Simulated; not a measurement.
**Replacing H in HBr**

Method: PBE, scalar-relativistic; spin polarisation where moments were expected; PAW, 420 eV, Gaussian smearing of 0.05 eV.

HBr was relaxed to zero pressure in the COD cell structure.

It takes space group Fm-3m (No. 225, cubic). Conventional cell: a = 4.881 Å, b = 4.881 Å, c = 4.881 Å, α = 90.00°, β = 90.00°, γ = 90.00°. H (site symmetry m-3m) has 6 Br at 2.44 Å as nearest neighbours. Around Br (site symmetry m-3m) lie 6 H at 2.44 Å. Neighbours are those within 15 % of a site's shortest distance, so a longer bond may be listed from one end only.

Results for HBr: a (Å) 4.881, V (Å³/atom) 14.53, shortest unlike bond (Å) 2.44, gap (eV) metal, B0 (GPa) 44, E_f (eV/atom) 0.88.

**Question.** All H is replaced by Li and the cell relaxed again in the same space group. What comes out?

**Answer.** LiBr: a (Å) 5.511, V (Å³/atom) 20.92, shortest unlike bond (Å) 2.76, gap (eV) 4.91, B0 (GPa) 26, E_f (eV/atom) -1.55.

The volume changes by +43.9 %, or +12.9 % in mean length, and the shortest unlike bond by 0.32 Å. The bulk modulus goes from 44.0 to 25.7 GPa. The formation energy moves by -2.43 eV/atom, so in this structure LiBr lies below its elements and the other above them; other structures of either may lie lower.

The gaps are differences of one-electron levels. Semilocal functionals put them too low, often by a third to a half, so a small gap or a slight overlap here can be a sizeable gap in the solid. E_f is the formation energy from the elements run alike, at 0 K, without zero-point energy or any correction for the binding of gas molecules or dispersion between the molecules, chains or layers of the solid elements; it is good to about 0.01 eV/atom as a calculation.

All runs used the PAW datasets of the set soft_2.

Run times: 10 of the runs behind this (PBE single point; inputs of 2 atoms) took 0.47 to 6.1 s of wall time each (median 0.67 s), on 2 threads of Arm Neoverse V2. Launch command: `dft run input.yaml --threads 2 --pin off --max-ram 2662MiB --backend cpu --events-out ev --progress --plain --runs-dir out`. The hosts were shared, and the program was a development build.
